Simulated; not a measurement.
# Gd2CuO4

Computed with an electronic-structure code (plane waves, PAW, 420 eV cutoff): PBE, scalar-relativistic, collinear spin, 10×10×10 k-mesh, Gaussian smearing of 0.05 eV. The datasets are the program's generated set soft_2.

```cif
data_structure
_symmetry_space_group_name_H-M 'I4/mmm'
_symmetry_Int_Tables_number 139
_cell_length_a 3.9080
_cell_length_b 3.9080
_cell_length_c 11.9736
_cell_angle_alpha 90.000
_cell_angle_beta 90.000
_cell_angle_gamma 90.000
_cell_volume 182.86
loop_
_atom_site_label
_atom_site_type_symbol
_atom_site_symmetry_multiplicity
_atom_site_Wyckoff_symbol
_atom_site_fract_x
_atom_site_fract_y
_atom_site_fract_z
_atom_site_occupancy
Gd1 Gd 4 e 0.00000 0.00000 0.34898 1
Cu1 Cu 2 a 0.00000 0.00000 0.00000 1
O1 O 4 d 0.00000 0.50000 0.25000 1
O2 O 4 c 0.50000 0.00000 0.50000 1
```

The chain of runs began from a cell as deposited in COD, expanded in volume.

The cell is relaxed to zero pressure at this level.

The run used a cell of 7 atoms, which holds the magnetic order; mesh and cell moment refer to it.

```json
{"Volume": "13.06 Å³/atom", "Band gap": "zero (metallic)", "Density of states at the Fermi level": "0.11 states/(eV·atom)", "Magnetic state": "antiferromagnetic", "Site spin moments": "Gd 6.78, -6.78 μB", "Spin moment of the cell": "0.00 μB", "Bader charges": "Gd 2.06; Cu 0.92; O -1.32, -1.20 e", "f electrons (orthogonalised atomic orbitals)": "Gd 7.13", "Formation energy from the elements (0 K, uncorrected)": "-2.61 eV/atom", "Bulk modulus (Birch–Murnaghan)": "136 GPa", "Pressure derivative B0′": "4.4"}
```

**What was measured.** A cell as deposited of tetragonal Gd2CuO4 (space group I4/mmm), temperature not stated, from the Crystallography Open Database (1988), has a, c = 3.892, 11.878 Å and 12.85 Å³/atom.

**Against experiment.** PBE gives 3.908, 11.974 Å and 13.06 Å³/atom, +1.6 % in volume (+0.5 % in length) from the database's cell. PBE usually overestimates volumes by a few per cent.

Without a U the 4f levels of Gd lie too near the Fermi level, so their share of the states there, and what hangs on it, is overstated. Scalar-relativistic only: spin–orbit splittings of the heavy atoms' levels are missing. The run wasn't fully tested for a lower electronic state. Site moments are of spin, integrated over atomic spheres.

Timing: 7 of the runs behind this (inputs of 7 atoms) took 3.3 to 4.5 min of wall time each (median 3.5 min), on 4 threads of Arm Neoverse V1. Launch command: `dft run input.yaml --threads 4 --pin off --max-ram 8192MiB --backend cpu --events-out ev --progress --plain --runs-dir out`. The hosts were shared with other jobs. The program was a development build.
